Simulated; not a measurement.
Space group Fd-3m:1 (No. 227). a = 9.044 Å, b = 9.044 Å, c = 9.044 Å, α = 90.00°, β = 90.00°, γ = 90.00°
```tsv
atom	site	symmetry	x	y	z
Zn	8b	-43m	0.2500	0.7500	0.2500
In	16c	.-3m	0.8750	0.8750	0.1250
O	32e	.3m	0.3811	0.8811	0.3811
```

Equation of state of this ZnIn2O4 structure (not necessarily the ground state), with shape and atoms relaxed at each volume where symmetry leaves them free. Level of theory: DFT PBE, scalar-relativistic, plane waves, PAW.

Cutoff 420 eV; k points 6×6×6 on the computed 14-atom cell (Γ-centred); Gaussian smearing, width 0.02 eV; no spin polarisation.

```csv
V (Å³/atom),E − E(largest V) (meV/atom),P (GPa),gap on mesh (eV)
11.626,54.81,23.11,1.75
12.022,7.03,15.75,1.60
12.419,-24.07,9.56,1.46
12.815,-41.11,4.35,1.32
13.211,-46.31,-0.03,1.19
13.608,-41.50,-3.73,1.06
14.004,-28.34,-6.84,0.94
14.532,0.00,-10.22,0.78
```

Question: Fit a third-order Birch–Murnaghan equation to E(V).

Answer: V0 = 13.21 Å³/atom, B0 = 134 GPa, B0' = 4.7.

Cost: 8 runs of about 12 core-minutes in all, on AMD EPYC (Zen 3) (shared hosts).